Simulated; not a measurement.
input.yaml

```yaml
crystal:
  lattice:
    - [-1.8435, 1.8435, 4.334]
    - [1.8435, -1.8435, 4.334]
    - [1.8435, 1.8435, -4.334]
  atoms:
    - { symbol: Li, position: [0.75, 0.25, 0.5] }
    - { symbol: Li, position: [0.25, 0.75, 0.5] }
    - { symbol: C, position: [0.0, 0.0, 0.0] }
    - { symbol: "N", position: [0.1419, 0.1419, 0.0] }
    - { symbol: "N", position: [0.8581, 0.8581, 0.0] }
basis:
  ecutwfc: 500
kpoints:
  mp_grid: { grid: [8, 8, 8] }
hamiltonian:
  xc: r2scan
scf:
  occupations: { method: gaussian, width: 0.1 }
output:
  forces: true
  stress: true
  eigenvalues: true
```

Launched with
```bash
dft run input.yaml --threads 1 --pin off --max-ram 2560MiB --backend cpu --events-out ev --progress --plain --runs-dir out
```

Theory: DFT r2SCAN, scalar-relativistic, plane waves, PAW.

From the run's log, abridged (iterations and final results):

```
SCF iter   1: F=—  HF=-1435.309873 eV  |F-HF|=—  |Δ(HF+E_count)|=         —  Δρ=6.40e-3  dr2=1.44e-2  dr2_τ=5.16e-1  ethr=1.77e-3  ⟨swp⟩=5.0  Hψ=4773  notcnv=0
SCF iter   2: F=—  HF=-1435.383499 eV  |F-HF|=—  |Δ(HF+E_count)|=   7.36e-2  Δρ=3.37e-3  dr2=3.34e-3  dr2_τ=7.23e-4  ethr=7.21e-5  ⟨swp⟩=2.0  Hψ=2183  notcnv=0  defer=59
SCF iter   3: F=—  HF=-1435.382762 eV  |F-HF|=—  |Δ(HF+E_count)|=   7.37e-4  Δρ=1.70e-3  dr2=9.24e-4  dr2_τ=1.20e-4  ethr=1.67e-5  ⟨swp⟩=2.0  Hψ=1209  notcnv=0
automatic band count: iteration 3 solves 14 bands in place of 15: the levels show a gap, and the empty bands left out lie too high to hold charge; the band table lists the bands solved (type scf.n_extra_bands for more)
SCF iter   4: F=—  HF=-1435.382517 eV  |F-HF|=—  |Δ(HF+E_count)|=   2.45e-4  Δρ=2.09e-4  dr2=2.06e-5  dr2_τ=7.48e-6  ethr=4.62e-6  ⟨swp⟩=2.1  Hψ=1142  notcnv=0
SCF iter   5: F=—  HF=-1435.382519 eV  |F-HF|=—  |Δ(HF+E_count)|=   1.75e-6  Δρ=5.62e-5  dr2=8.64e-7  dr2_τ=6.62e-8  ethr=1.03e-7  ⟨swp⟩=2.0  Hψ=1174  notcnv=0
SCF iter   6: F=-1435.382519 eV  HF=-1435.382519 eV  |F-HF|=2.57e-8  |Δ(HF+E_count)|=   3.03e-7  Δρ=1.36e-5  dr2=8.13e-8  dr2_τ=5.97e-9  ethr=5.00e-10  ⟨swp⟩=6.5  Hψ=4081  notcnv=0
SCF 1 converged in 6 iterations: F = -1435.382519 eV  dr2 = 8.13e-8
SCF converged after 6 iterations
Free energy (F): -1435.382519 eV
Harris-Foulkes:  -1435.382519 eV  (|F-HF|=2.57e-8)
Internal energy: -1435.382519 eV  (E = F + TS)
E sigma→0 (E₀):  -1435.382519 eV
Fermi energy:    3.662125 eV
--- Per-component energies (eV) ---
  E_band       = -259.370537
  E_kinetic    = 396.928191
  E_local      = -1080.728231  (includes V_loc(G=0)·N_el)
  E_nonlocal   = 52.838236
  E_hartree    = 349.279467
  E_xc         = -186.813687
  E_vxc        = -265.020692  (∫ρ·V_xc dr)
  E_paw        = -402.789481  (= ΣΔE_a)
  E_vpaw       = -78.486716  (= ΣTr[D̂ρ^β])
  E_aug_tail   = -0.000174  (compensation charges beyond the density's cutoff)
  E_vtau       = 16.545544  (kinetic-family band-sum trace: ∫τ·v_τ [+ j·A + Jᵃ·Aᵃ] dr)
  E_ewald      = -564.012938
  E_core_change = -0.083903  (= ΣΔE_core)
  E_smearing   =  0.000000  (= −TS)
--- Forces (eV/Å), atoms counted from 1 ---
  atom   1  Li     0.00000000     0.00000000     0.00000000
  atom   2  Li     0.00000000     0.00000000     0.00000000
  atom   3  C      0.00000000     0.00000000     0.00000000
  atom   4  N      0.00000000     0.00000000    -0.14234166
  atom   5  N      0.00000000     0.00000000     0.14234166
--- Stress (GPa, compression-positive) ---
       -0.573907       0.000000       0.000000
        0.000000      -0.573907       0.000000
        0.000000       0.000000      -1.002767
  P = ⅓ Tr σ = -0.7169 GPa (-7.169 kbar)
--- Band table (eV; the first three rows and the last of 59) ---
  k-point 0: bands = ["-43.3411", "-43.2692", "-16.9776", "-14.7107", "-4.7109", "-2.4121", "-2.4121", "-1.9903", "0.3697", "0.3697", "5.8911", "8.8879", "9.4685", "9.4685"]
  k-point 1: bands = ["-43.3355", "-43.2741", "-16.9510", "-14.7127", "-4.6724", "-2.5850", "-2.5329", "-2.1979", "0.3509", "0.4995", "6.4543", "9.1527", "9.4127", "9.4830"]
  k-point 2: bands = ["-43.3219", "-43.2859", "-16.8866", "-14.7189", "-4.5623", "-2.9417", "-2.8112", "-2.5895", "0.3041", "0.7475", "7.6075", "8.5564", "9.3138", "10.8769"]
  k-point 58: bands = ["-43.3410", "-43.2692", "-16.8985", "-14.8623", "-3.4307", "-3.4190", "-2.8720", "-2.8720", "1.6439", "1.6439", "5.6786", "7.4945", "7.4945", "11.0684"]
```

Self-consistency was reached.

Run time: the r2SCAN single point behind this (5 atoms in its input) took 6.8 s of wall time on one thread (processor not recorded). The program was a development build.
